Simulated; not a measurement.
Density of states of Li2MnO2 (P-3m1, a = 3.224 Å, b = 3.224 Å, c = 5.323 Å, α = 90.00°, β = 90.00°, γ = 120.00°), in states per eV and primitive cell, averaged over bins of 0.3 eV. Computed with an electronic-structure code, DFT PBE+U, scalar-relativistic, plane waves, PAW.

Plane waves to 420 eV, a k mesh through Γ of 12×12×6 on the computed 5-atom cell and Gaussian smearing (0.02 eV); U_eff Mn 3.90 eV on the d shells (Löwdin-orthogonalised atomic orbitals); collinear spin from starting moments 0 0 4.74 0 0 μB.

The cell is relaxed at this level. The states (both spins) are summed by tetrahedra on a 18×18×9 mesh at the self-consistent density. Energies are bin centres; the table starts no lower than −8 eV and ends at 6 eV, or lower where the solved bands end.

The gap is 2.46 eV at this level, with the zero inside it.

```tsv
E − E_F (eV)	total	O 2p up	O 2p down	Mn 3d up	Mn 3d down	Li 2s up	Mn 4s up
-6.80	0.19	0.08	0.00	0.08	0.00	0.00	0.02
-6.50	1.20	0.49	0.00	0.55	0.00	0.03	0.11
-6.20	1.92	0.76	0.00	0.95	0.00	0.06	0.12
-5.90	3.52	1.28	0.00	2.01	0.00	0.11	0.06
-5.60	4.01	1.31	0.09	2.46	0.01	0.03	0.03
-5.30	4.35	1.16	1.21	1.46	0.05	0.04	0.04
-5.00	3.50	0.43	1.55	1.02	0.05	0.01	0.03
-4.70	3.08	0.32	1.14	1.34	0.04	0.01	0.01
-4.40	1.95	0.38	0.88	0.46	0.05	0.01	0.01
-4.10	3.80	0.88	1.28	1.26	0.07	0.03	0.09
-3.80	4.40	1.18	1.98	0.86	0.10	0.03	0.07
-3.50	6.15	1.53	3.53	0.58	0.23	0.03	0.02
-3.20	6.00	1.25	3.68	0.60	0.24	0.05	0.02
-2.90	3.61	1.49	1.39	0.54	0.05	0.04	0.01
-2.60	2.31	1.31	0.71	0.22	0.01	0.01	0.00
-2.30	0.04	0.01	0.01	0.01	0.00	0.00	0.00
-2.00	0.63	0.35	0.00	0.22	0.00	0.03	0.00
-1.70	2.90	1.79	0.00	0.95	0.00	0.06	0.00
-1.40	3.11	2.10	0.00	0.91	0.00	0.02	0.00
-1.10	0.00	0.00	0.00	0.00	0.00	0.00	0.00
-0.80	0.00	0.00	0.00	0.00	0.00	0.00	0.00
-0.50	0.00	0.00	0.00	0.00	0.00	0.00	0.00
-0.20	0.00	0.00	0.00	0.00	0.00	0.00	0.00
0.10	0.00	0.00	0.00	0.00	0.00	0.00	0.00
0.40	0.00	0.00	0.00	0.00	0.00	0.00	0.00
0.70	0.00	0.00	0.00	0.00	0.00	0.00	0.00
1.00	0.00	0.00	0.00	0.00	0.00	0.00	0.00
1.30	0.01	0.00	0.00	0.00	0.00	0.00	0.00
1.60	0.03	0.00	0.00	0.00	0.00	0.01	0.01
1.90	0.06	0.01	0.00	0.00	0.00	0.02	0.01
2.20	0.11	0.02	0.00	0.00	0.00	0.03	0.02
2.50	0.92	0.03	0.03	0.00	0.62	0.04	0.03
2.80	1.43	0.05	0.06	0.00	0.97	0.05	0.06
3.10	1.43	0.05	0.06	0.00	0.97	0.05	0.07
3.40	2.57	0.07	0.11	0.00	1.91	0.06	0.10
3.70	2.86	0.07	0.10	0.00	1.89	0.08	0.13
4.00	4.28	0.06	0.18	0.00	3.29	0.08	0.11
4.30	6.08	0.05	0.44	0.00	4.79	0.09	0.09
4.60	1.10	0.05	0.09	0.00	0.31	0.12	0.07
4.90	1.02	0.07	0.06	0.00	0.13	0.19	0.06
5.20	1.16	0.09	0.06	0.00	0.08	0.25	0.08
5.50	1.32	0.09	0.06	0.00	0.08	0.23	0.13
5.80	1.60	0.09	0.09	0.00	0.10	0.18	0.23
```

The columns after the total are the main Löwdin projections on the occupied valence shells of the potentials; 4 others are left out. The rest of the total lies in those, in shells that are empty in the free atom, which aren't projected, and between the atoms.

The state reached may not be the lowest one. The cell holds one magnetic atom, so it can only be ferromagnetic; an antiferromagnetic order may lie lower.

Only this magnetic start was tried.

Timing: 4 timed runs behind this took 3.3 to 96 s of wall time each, on 1 to 10 threads of Intel Xeon Platinum 8259CL (Skylake/Cascade Lake), where recorded. Launch command of the longest: `dft run input.yaml --threads 10 --pin off --max-ram 40960MiB --backend cpu --events-out ev --progress --plain --runs-dir out`. Some hosts were shared, and the program was a development build.
